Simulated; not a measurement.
**Stress against strain in MnO**

```
CELL_PARAMETERS angstrom
0.00000 2.22200 2.22200
2.22200 0.00000 2.22200
2.22200 2.22200 0.00000
ATOMIC_POSITIONS crystal
Mn 0.00000 0.00000 0.00000
O 0.50000 0.50000 0.50000
```

Atom numbers follow the list: Mn1, O2.

The cell is COD entry 1514105, as deposited and not checked against the literature; nothing was relaxed.

Semilocal functionals without U often leave such compounds metallic or with too small a gap, and the real magnetic order may differ.

The magnetic state is the one reached from the start moments; no search over orders was made, so it needn't be the ground state.

Theory: DFT, PBE, all-electron LAPW, scalar-relativistic.

Settings: a Γ-centred 16×16×16 k mesh, Fermi–Dirac smearing of 0.05 eV, basis error target 0.25 meV/atom, spin-polarised from start moments Mn1 4 μB.

The strain is applied along the Cartesian axes of the cell as listed (γ is the engineering shear, twice εxy = εyz = εzx). Fractional coordinates are held (clamped ions).

σ is the change of stress from the unstrained cell, whose pressure is -0.13 GPa (positive in compression); in σ tension is positive, so slopes are stress–strain coefficients at that pressure. In a metal the k mesh adds noise.

Only quantities that a quadratic follows smoothly over the whole series are listed; rougher ones are left out.

| γ | σxy (GPa) |
| --- | --- |
| -0.0300 | -1.86 |
| -0.0200 | -1.25 |
| -0.0100 | -0.64 |
| 0.0000 | 0.00 |
| 0.0100 | 0.65 |
| 0.0300 | 2.02 |

Fit the series and read off the stiffness at zero strain.

Least-squares fits y = p0 + p1 x + p2 x² to the rows give σxy (GPa): p1 = 64.6, p2 = 92. So C44 (clamped ions) = 65 GPa.

One run, at γ = 0.0200, is withheld. Predict its row.

The fits give 1.33; the run gave 1.32.

Time and hardware: 7 timed runs behind this (inputs of 2 atoms) needed 1.7 to 2.5 min of wall time each (median 2.1 min), on one thread of Intel Xeon 6975P-C (Granite Rapids) or Intel Xeon Platinum 8488C (Sapphire Rapids), where recorded. Launch command of the longest: `dft run input.yaml --threads 1 --pin off --max-ram 3072MiB --backend cpu --events-out ev --progress --plain --runs-dir out`. Some hosts were shared, so the times are rough. The program was a development build.
